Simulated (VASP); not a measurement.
SiC (Moissanite 3C): single point with PBE

**The experiment to reproduce.**

“Insight into the structural, elastic and electronic properties of a new orthorhombic 6O-SiC polytype”, 2020, pmc:7200658 quotes, for a bulk crystal of SiC: band gap 2.4 eV (indirect).

The system is SiC (Moissanite 3C).

```xyz
2
Lattice="0.0000 2.1790 2.1790 2.1790 0.0000 2.1790 2.1790 2.1790 0.0000" Properties=species:S:1:pos:R:3 pbc="T T T"
Si    0.0000    0.0000    0.0000
C     3.2685    3.2685    3.2685
```

- Program: VASP 6.6.1
- Task: single point
- Functional: PBE
- Potentials or basis: VASP PAW PBE potentials, release 64 (Si, C)
- Cutoff: 520 eV
- k mesh: 10 × 10 × 10
- Occupations: gaussian, width 0.026 eV
- Spin: no spin polarisation
- Further INCAR settings: ALGO = Normal; EDIFF = 1e-07

```json
{
 "Pressure": "3.2 GPa",
 "Band gap on the k mesh": "1.36 eV, indirect (least direct gap 4.54 eV)"
}
```

Levels at points of the mesh, in eV from the valence-band top:
```tsv
k point	band 1	band 2	band 3	band 4	band 5	band 6	band 7	band 8
(0.00, 0.00, 0.00)	-15.40	0.00	0.00	0.00	6.23	7.31	7.31	7.31
(0.50, 0.00, 0.00)	-11.84	-8.53	-1.05	-1.05	5.43	7.23	7.23	10.05
(0.50, 0.50, 0.00)	-10.39	-7.79	-3.18	-3.18	1.36	4.32	14.04	14.04
```

It used 5 s of CPU time on 1 thread of Intel(R) Xeon(R) Platinum 8559C (Emerald Rapids) (shared host), which was overloaded at the time.

Against the measured gap of SiC, 2.4 eV (indirect; quoted in “Insight into the structural, elastic and electronic properties of a new orthorhombic 6O-SiC polytype”, 2020, pmc:7200658), the calculated 1.36 eV is off by -1.04 eV. The value is that of PBE on a finite k mesh, which can miss the band edges, without temperature or zero-point motion. Semilocal functionals fall short of measured gaps as a rule.
